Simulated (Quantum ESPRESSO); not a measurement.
## NbW under changes of volume

One of the cells (16.911 Å³/atom); the others are scaled copies at fixed shape and fractional positions:

```
CELL_PARAMETERS angstrom
1.61743 -2.27363 0.00000
1.61743 2.27363 0.00000
0.00000 0.00000 4.59849
ATOMIC_POSITIONS crystal
W 0.50000 0.50000 0.50000
Nb 0.00000 0.00000 0.00000
```

The cell comes from a database or a generator and needn't be the stable form of this composition.

```yaml
Program: Quantum ESPRESSO 7.5
Functional: r2SCAN
Potentials_or_basis: SG15 PBE 1.2
Cutoff: 1020 eV
Density_cutoff: 4082 eV
k_mesh: 6 × 6 × 3
Occupations: fermi-dirac, width 0.05 eV
Spin: no spin polarisation
```

```csv
volume (Å³/atom),energy over the lowest point (meV/atom),pressure (GPa)
15.896,11.62,7.9
16.234,0.31,2.4
16.572,0.00,-2.6
16.911,?,?
17.249,28.87,-11.1
17.587,55.88,-14.7
17.925,90.04,-18.0
```

Question: What does the run at 16.911 Å³/atom give?

Answer: Energy over the lowest point 9.88 meV/atom; pressure -7.1 GPa.

Worked out: A Birch-Murnaghan fit of order 3 (a polynomial in V^(-2/3)) to the other rows has its minimum at 16.41 Å³/atom with B0 = V·E''(V) = 244 GPa and B' = 4.3 at fixed shape and positions, which overstates the stiffness. It gives 9.97 meV/atom at 16.911 Å³/atom, against the run's 9.88, and -dE/dV = -6.9 GPa, against -7.1.

Energies are extrapolated to zero smearing.

Caveats: all runs use coarse meshes; the potentials were made for another functional, which shifts forces and pressure.

Time and hardware: 7 timed runs behind this (r2SCAN single point; inputs of 2 atoms) took 68 to 99 s of wall time each (median 80 s), on 2 MPI ranks of AMD EPYC 9R45 (Zen 5). Launch command: `OMP_NUM_THREADS=1 mpirun -n 2 pw.x -nk 2 -in pw.in > pw.out`. The hosts were shared with other jobs.
